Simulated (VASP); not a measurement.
A run of VASP 6.6.1 is set up as follows.

File INCAR:

```
SYSTEM = B5H9
PREC = Accurate
ENCUT = 520
EDIFF = 1E-7
ISMEAR = -1
SIGMA = 0.05
LREAL = .FALSE.
LASPH = .TRUE.
NELM = 100
ALGO = Fast
ISIF = 2
LWAVE = .FALSE.
LCHARG = .TRUE.
GGA = PE
LELF = .TRUE.
LVHAR = .TRUE.
NBANDS = 25
```

The input KPOINTS:

```
regular mesh
0
G
  7 7 7
  0 0 0
```

File POSCAR:

```
B5H9
1.0
   -3.5800000000      3.5800000000      2.6900000000
    3.5800000000     -3.5800000000      2.6900000000
    3.5800000000      3.5800000000     -2.6900000000
B H
5 9
Direct
    0.7714370795      0.7714370795      0.0000000000
   -0.0190929441      0.1571842336      0.1762771777
    0.8046298782     -0.0190929441      0.8237228223
   -0.0190929441      0.8046298782      0.8237228223
    0.1571842336     -0.0190929441      0.1762771777
    0.9557325053      0.2969249783      0.3411924730
    0.6145400322      0.9557325053      0.6588075270
    0.9557325053      0.6145400322      0.6588075270
    0.2969249783      0.9557325053      0.3411924730
    0.5504673241      0.5504673241      0.0000000000
    0.0150817857      0.2821868903      0.0000000000
    0.0150817857      0.0150817857      0.7328948954
    0.2821868903      0.0150817857      0.0000000000
    0.2821868903      0.2821868903      0.2671051046
```

Potentials or basis: VASP PAW PBE potentials, release 64 (B, H).

Launch:

```console
$ cat potpaw_PBE.64/B/POTCAR potpaw_PBE.64/H/POTCAR > POTCAR
$ mpirun -np 1 vasp_std > vasp.out
```

(1) What does it give for the band gap on the k mesh?

(2) What does it give for the largest force?

## Answers

(1) 5.67 eV, indirect (least direct gap 5.87 eV).

(2) 0.028 eV/Å.

Caveat: an odd mesh through Γ misses points on the zone boundary, where band edges often lie.

Run time: the PBE single point behind this (14 atoms in its input) took 2.3 min of wall time on one MPI rank of Intel Xeon 6975P-C (Granite Rapids). The host was shared, so the time is rough.
